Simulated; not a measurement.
# Calculated gradients around a point defect for GaP with arsenic replacing P

Defect: arsenic replacing P, neutral cell, 54 atoms; a supercell of GaP (zinc blende type, F-43m) built from a COD entry, with the ions relaxed around the defect (PBE).

Space group F-43m (No. 216); a = 16.3515 Å.

```csv
site,Wyckoff,site symmetry,x,y,z
Ga1,16e,.3m,0.4145,0.0855,0.4145
Ga3,24g,2.mm,0.7500,0.0834,0.7500
Ga5,48h,..m,0.7501,0.9167,0.5833
Ga14,4d,-43m,0.7500,0.7500,0.7500
Ga18,16e,.3m,0.0833,0.5833,0.9167
As,4a,-43m,0.5000,0.0000,0.5000
P29,48h,..m,0.6672,0.9999,0.6672
P32,16e,.3m,0.8333,0.8333,0.6667
P36,16e,.3m,0.1667,0.6667,0.8333
P42,24f,2.mm,0.0000,0.6666,0.0000
```

One atom of each set is listed; the run and its k-mesh use a cell of 54 atoms with edges of 11.56, 11.56, 11.56 Å.

All values are calculated (DFT, PBE, plane waves and PAW (field gradients read without the response of the frozen cores, which leaves them typically 4 to 6 % off), scalar-relativistic, 420 eV cutoff, Γ-centred 3×3×3 k-points, Fermi–Dirac smearing 0.01 eV), not measured.

C_Q = eQV_zz/h, which is 24.18 MHz for Q = 1 b and V_zz = 10²¹ V/m²; η = (V_xx − V_yy)/V_zz.

Moments used: Q(75As) = 311.0 mb; Q(69Ga) = 171.0 mb. A dash for C_Q marks nuclei without such a moment.

Q: List the sites by distance from the defect with their parameters.

A: The run is not spin-polarised.

| site | atoms alike | distance (Å) | V_zz (10²¹ V/m²) | η | C_Q (MHz) |
| --- | --- | --- | --- | --- | --- |
| As | 1 | 0.00 | 0.00 | – | 0 |
| Ga1 | 4 | 2.42 | 0.59 | 0.00 | 2.43 |
| P29 | 12 | 3.87 | -0.33 | 0.18 | – |
| Ga5 | 12 | 4.52 | 0.069 | 0.44 | 0.284 |
| P42 | 6 | 5.45 | 0.005 | 0.75 | – |
| Ga3 | 6 | 5.94 | 0.28 | 0.07 | 1.16 |
| P32 | 4 | 6.68 | 0.021 | 0.00 | – |
| P36 | 4 | 6.68 | 0.036 | 0.00 | – |
| Ga18 | 4 | 7.08 | 0.007 | 0.00 | 0.027 |
| Ga14 | 1 | 7.08 | 0.00 | – | 0 |

In the pure host every site is cubic and has no gradient, so all of these come from the defect and its images; values under about 0.05 can also be noise of the relaxation.

The impurity has 4 Ga at 2.42 Å.

The defect repeats with the cell of 54 atoms, so it feels its images. Ga3, P32, P36, Ga18 and Ga14 lie about as near to a second image as to the first, so V_zz and η there (zeros too) aren't those beside a lone defect. The relaxation keeps the site symmetry -43m of the start, so the impurity can't leave its site; a start off the site could end lower.

Cost: the run behind this (54 atoms in its input) took 79 s of wall time on 4 threads of Intel Xeon 6975P-C (Granite Rapids), with a peak memory of 6.5 GiB. Command: `dft run input.yaml --threads 4 --pin off --max-ram 8192MiB --backend cpu --events-out ev --progress --plain --runs-dir out`. The machine was shared with other jobs. The program was a development build.
